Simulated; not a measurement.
Crystal: MgSe.

```
Se Mg
1.0
     0.00000    2.72550    2.72550
     2.72550    0.00000    2.72550
     2.72550    2.72550    0.00000
Se Mg
1 1
Direct
  0.50000 0.50000 0.50000
  0.00000 0.00000 0.00000
```

```yaml
Program: an electronic-structure code
Task: relaxation of cell and atoms
Functional: HF
Potentials_or_basis: built-in PAW
Cutoff: "420 eV (not typed: the program's choice for these potentials)"
k_mesh: 4 × 4 × 4
Occupations: fermi-dirac, width 0.05 eV
Spin: no spin polarisation
```

At the start: volume 20.25 Å³/atom.

How do energy, volume and symmetry change on relaxing?

It ends after 5 steps and the volume is 21.71 Å³/atom (+7.2 %); space group Fm-3m (No. 225, to 0.05 Å).

The path:
```tsv
step	energy change (eV)	largest force (eV/Å)	volume (Å³)
1	0.0000	0.0000	40.49
2	-0.0372	0.0000	44.47
3	-0.0422	0.0000	43.53
4	-0.0423	0.0000	43.42
5	-0.0434	0.0000	43.42
```

Final structure:
```yaml
crystal:
  lattice:
    - [0.00000, 2.78962, 2.78962]
    - [2.78962, 0.00000, 2.78962]
    - [2.78962, 2.78962, 0.00000]
  atoms:
    - { symbol: Se, position: [0.50000, 0.50000, 0.50000] }
    - { symbol: Mg, position: [0.00000, 0.00000, 0.00000] }
```

Caveat: the k mesh is coarse (spacing up to 0.50 Å⁻¹), so the values aren't converged, least of all with exact exchange; the plane-wave basis is chosen anew once the cell has moved, so the energies of steps on either side of that aren't comparable; the PAW data sets come from PBE, with cores solved anew for the run's functional, which leaves a small shift of forces and pressure.

A run of the HF cell relaxation behind this (2 atoms in its input) took 32 s of wall time on 2 threads of Arm Neoverse V1, with a peak memory of 0.64 GiB. Launch command: `dft run input.yaml --threads 2 --pin off --max-ram 5632MiB --backend cpu --events-out ev --progress --plain --runs-dir out`. The host was shared, so the time is rough. The program was a development build.
